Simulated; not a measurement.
## TiGeSb: do energies and stresses tell the same story?

These are results of DFT PBEsol, scalar-relativistic, plane waves, PAW, not measurements.

Cutoff 420 eV; k points 10×10×6 on the computed 6-atom cell (Γ-centred); Gaussian smearing, width 0.10 eV; no spin polarisation.

Relaxed cell: P4/nmm, a = 3.674 Å, b = 3.674 Å, c = 8.146 Å, α = 90.00°, β = 90.00°, γ = 90.00°, 6 atoms in the primitive cell.

Energies at zero smearing and pressures from the stress tensor, at volumes with shape and atoms relaxed:
| V (Å³/atom) | E − E(first) (meV/atom) | P (GPa) |
| --- | --- | --- |
| 17.229 | 0.00 | 7.89 |
| 17.779 | -19.49 | 3.62 |
| 18.329 | -25.48 | 0.00 |
| 18.879 | -20.03 | -3.06 |
| 19.429 | -4.89 | -5.65 |

**Question.** Check P = −dE/dV between neighbouring volumes, and get the bulk modulus from the pressures alone.

**Answer.** With 1 eV/Å³ = 160.2 GPa:
| middle V (Å³/atom) | −ΔE/ΔV (GPa) | mean P (GPa) |
| --- | --- | --- |
| 17.504 | 5.680 | 5.753 |
| 18.054 | 1.745 | 1.809 |
| 18.604 | -1.588 | -1.530 |
| 19.154 | -4.411 | -4.357 |

The two differ by 0.07 GPa at most. The mean of two end pressures misses the average over a step by about ΔV² P″/12, up to 0.06 GPa here; with that taken off 0.02 GPa remains. Around V = 18.329 Å³/atom, the two neighbours give B = −V ΔP/ΔV = 18.329 × 6.68 / 1.100 = 111.3 GPa, against B0 = 110.9 GPa from the Birch–Murnaghan fit of the energies.

Wall-clock times with 6 atoms in the input, where recorded: PBEsol fixed-volume relaxation (4 runs), 1.9 to 2.1 min each; PBEsol single point, 2.3 min; PBEsol cell relaxation, 3.3 min. They ran on one thread of Arm Neoverse V2. The times give a sense of scale, and aren't a controlled comparison. The hosts were shared, and the program was a development build.
